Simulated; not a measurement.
LaRu3Si2

Computed with an electronic-structure code (plane waves, PAW, 500 eV cutoff): r²SCAN, scalar-relativistic, no spin polarisation, Γ-centred 6×6×4 mesh, 0.05 eV Gaussian smearing. The datasets are the program's generated set soft_2.

```cif
data_structure
_symmetry_space_group_name_H-M 'P 1'
_symmetry_Int_Tables_number 1
_cell_length_a 5.9452
_cell_length_b 5.9452
_cell_length_c 6.5395
_cell_angle_alpha 90.000
_cell_angle_beta 90.000
_cell_angle_gamma 120.000
_cell_volume 200.17
loop_
_atom_site_label
_atom_site_type_symbol
_atom_site_fract_x
_atom_site_fract_y
_atom_site_fract_z
_atom_site_occupancy
La1 La 0.00000 0.00000 0.00000 1
La2 La 0.00000 0.00000 0.50000 1
Si1 Si 0.33333 0.66667 0.00000 1
Si2 Si 0.66667 0.33333 0.50000 1
Si3 Si 0.66667 0.33333 0.00000 1
Si4 Si 0.33333 0.66667 0.50000 1
Ru1 Ru 0.50000 0.00000 0.25000 1
Ru2 Ru 0.50000 0.50000 0.75000 1
Ru3 Ru 0.00000 0.50000 0.25000 1
Ru4 Ru 0.50000 0.00000 0.75000 1
Ru5 Ru 0.50000 0.50000 0.25000 1
Ru6 Ru 0.00000 0.50000 0.75000 1
```

The chain of runs began from a cell as deposited in COD, expanded in volume. The relaxation changed the space group from P63/m to P6/mmm (read at 0.02 Å), so the results may not describe the measured structure.

The cell is relaxed to zero pressure at this level.

Path: Γ–M–K–Γ–A–L–H–A | L–M | H–K, with Γ = (0.000, 0.000, 0.000), M = (0.500, 0.000, 0.000), K = (0.333, 0.333, 0.000), A = (0.000, 0.000, 1.000), L = (0.500, 0.000, 1.000), H = (0.333, 0.333, 1.000) in reciprocal vectors of the calculation's cell.

The run's cell is 2 times the crystal's primitive cell, so the bands are folded: in its zone Γ = A, M = L, K = H, which the primitive cell's zone keeps apart.

Problem. Is it a metal or an insulator, and if it has a gap, where are the band edges on this path?

Solution. A metal: bands cross the Fermi level.

Levels between -5 and 3 eV from the Fermi level at the path's named points:
| point | below E_F (eV) | above E_F (eV) |
| --- | --- | --- |
| Γ and A | -4.93 -4.88 -4.64 -4.64 -3.35 -3.31 -3.31 -3.28 -3.28 -2.52 -2.29 -2.29 -2.28 -2.28 -2.09 -1.88 -1.88 -1.21 -0.99 -0.99 -0.79 -0.79 -0.76 -0.76 -0.69 -0.69 -0.66 -0.66 -0.13 | 0.35 0.50 0.50 0.84 1.24 1.30 2.03 2.33 2.33 2.36 2.36 2.69 2.85 2.88 2.88 2.99 |
| M and L | -4.97 -4.68 -4.50 -4.33 -4.31 -4.25 -3.74 -3.33 -3.32 -3.30 -3.29 -3.10 -2.57 -2.49 -2.26 -2.06 -1.89 -1.87 -1.85 -1.83 -1.72 -1.22 -1.17 -1.16 -1.07 -0.83 -0.69 -0.40 -0.26 | 0.30 0.39 0.48 0.57 1.73 1.85 1.91 2.10 2.46 2.48 2.71 2.73 2.89 2.90 2.90 2.94 |
| K and H | -4.57 -4.20 -4.20 -3.88 -3.82 -3.82 -3.62 -3.60 -3.60 -3.00 -3.00 -2.93 -2.93 -2.60 -2.29 -1.76 -1.69 -1.69 -1.45 -1.45 -1.24 -1.04 -1.04 -0.81 -0.81 -0.73 -0.67 -0.12 -0.04 | 0.37 0.37 0.39 1.39 1.92 1.92 2.55 2.55 2.55 2.55 2.80 2.85 2.87 2.89 |

Run time: 44 s on 4 threads of Intel(R) Xeon(R) 6975P-C (Granite Rapids) (shared host), peak memory 2.2 GiB.

Spin–orbit coupling, which matters for such heavy elements, is left out.
